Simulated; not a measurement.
# An elastic constant from a strain scan in InAs

Computed with an electronic-structure code, DFT PBE, scalar-relativistic, plane waves, PAW. Cutoff 420 eV, Γ-centred 16×16×16 k-points, Gaussian smearing of 0.15 eV. No spin polarisation. Energies are free energies at this smearing, counted from the undisturbed cell; pressure is positive in compression.

The undisturbed cell (relaxed at this level):

```xyz
2
Lattice="0.0000 3.0934 3.0934 3.0934 0.0000 3.0934 3.0934 3.0934 0.0000" Properties=species:S:1:pos:R:3 pbc="T T T"
In    0.0000    0.0000    0.0000
As    4.6401    4.6401    4.6401
```

The cell is strained by ε times the Voigt pattern (0, 0, 0, 1, 0, 0) (xx, yy, zz, yz, xz, xy; engineering shear) with fractional coordinates fixed. The cell holds 2 atoms in V0 = 59.20 Å³. The stress column is τ = (1/V0) dE/dε, got from the stress tensor σ (compression positive) at each point as −det(1 + εP) σ : P(1 + εP)⁻¹, with P the pattern as a tensor.

```
      ε  ΔE (meV/atom)  τ (GPa)
-0.0175          1.417   -0.877
-0.0150          1.040   -0.752
-0.0100          0.462   -0.501
-0.0050          0.115   -0.250
 0.0000          0.000    0.000
 0.0050          0.115    0.250
 0.0100          0.462    0.501
 0.0150          1.040    0.752
 0.0175          1.417    0.877
 0.0200              ?        ?
```

Task: Which combination of elastic constants does this scan measure, and how large is it?

Result: For small ε, τ = τ0 + Kε with K = pᵀCp, which for this pattern is C44 in the cubic axes. The parabola through τ at ε = -0.0050, 0 and 0.0050 has slope K = 50 GPa at zero. The energies per cell, E = NΔE, of the same two points give K = 2[E(ε₊)/ε₊ − E(ε₋)/ε₋]/[(ε₊ − ε₋)V0] = 50 GPa, in agreement. These are clamped-ion values.

Task: Predict the withheld row at ε = 0.0200 from the harmonic law, and compare.

Result: ΔE = V0(τ0 ε + Kε²/2)/N = 1.851 meV/atom and τ = 1.00 GPa. The calculation gives 1.851 meV/atom and 1.00 GPa, a miss of 0.01 meV/atom at most, so the harmonic law still holds here.

Forces appear on the atoms along this scan, and letting them relax would lower the energy and soften the response. In a metal these slopes depend on the k mesh and the smearing.

Time and hardware: 6 of the runs behind this (PBE single point; inputs of 2 atoms) took 6.9 to 32 s of wall time each (median 21 s), on one thread of AMD EPYC 9R45 (Zen 5). Launch command: `dft run input.yaml --threads 1 --pin off --max-ram 2560MiB --backend cpu --events-out ev --progress --plain --runs-dir out`. The hosts were shared, so the times are rough. The program was a development build.
